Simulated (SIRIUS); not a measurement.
Crystal: CaHBr.

```xyz
6
Lattice="3.8580 0.0000 0.0000 0.0000 3.8580 0.0000 0.0000 0.0000 7.9110" Properties=species:S:1:pos:R:3 pbc="T T T"
Br    1.9290    0.0000    2.6106
Br    0.0000    1.9290    5.3004
Ca    1.9290    0.0000    6.8035
Ca    0.0000    1.9290    1.1075
H     1.9290    1.9290    0.0000
H     0.0000    0.0000    0.0000
```

Base run:

* Program: SIRIUS 7.12.0
* Functional: LDA
* Potentials or basis: all-electron FP-LAPW
* Cutoff: 168 eV
* Basis: apw+lo standard
* k mesh: 7 × 7 × 4
* Occupations: fermi-dirac, width 0.05 eV
* Spin: no spin polarisation

Its results: band gap on the k mesh 3.56 eV, indirect (least direct gap 3.81 eV); largest force 1.117 eV/Å.

Task: The run is repeated on the same cell with these changes: functional from LDA to PBEsol. What comes out?

Result: Band gap on the k mesh 3.68 eV, indirect (least direct gap 3.94 eV); largest force 1.143 eV/Å.

Caveats: the mesh misses the band edges, which the band path finds closer together; forces of over 1 eV/Å show positions far from the minimum, so gaps and moduli don't describe the material at rest.

Not every run made on this cell is shown here.

Wall-clock times with 6 atoms in the input: LDA band structure, 4.5 min; PBEsol band structure, 4.9 min. They ran on one thread of Intel Xeon Platinum 8488C (Sapphire Rapids). This isn't a like-for-like benchmark. The hosts were shared with other jobs.
